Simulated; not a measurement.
FeO: equation of state with PBEsol

FeO:

```
CELL_PARAMETERS angstrom
2.68236 -1.52443 0.00000
2.68236 1.52443 0.00000
-0.23431 0.00000 5.26945
ATOMIC_POSITIONS crystal
Fe 0.00000 0.00000 0.50000
Fe 0.00000 0.00000 0.00000
O 0.33547 0.33547 0.74430
O 0.66453 0.66453 0.25570
```

The cell comes from a database or a generator and needn't be the stable form of this composition.

| Item | Value |
| --- | --- |
| Program | unnamed code |
| Task | equation of state |
| Functional | PBEsol |
| Potentials or basis | all-electron LAPW, scalar-relativistic |
| Basis error allowed | 0.001 eV/atom |
| k mesh | 10 × 10 × 5 |
| Occupations | fermi-dirac, width 0.05 eV |
| Spin | collinear spin, ferromagnetic start |
| Starting moments | [3.0, 3.0, 0.0, 0.0] μB |

```yaml
Equilibrium_volume: "9.63 Å³/atom (rough: see the caveat)"
Bulk_modulus_at_fixed_shape_and_positions: 325 GPa (rough)
```

Energy against volume, from the lowest point:
```csv
volume (Å³/atom),energy (meV/atom)
10.127,0.00
10.343,19.88
10.558,43.28
10.774,69.78
10.989,98.99
11.205,127.32
11.420,157.62
```

All runs of the series together: 10 min on 4 threads of Arm Neoverse V1, on a shared host.

Caveat: the fit is doubtful: noisy points or a state that changes with volume; the minimum lies near or beyond the end of the volumes run; the cell was scaled at fixed shape and fractional positions, which overstates the stiffness of a crystal with free parameters, most of all of layers and chains; the starting moments weren't kept.
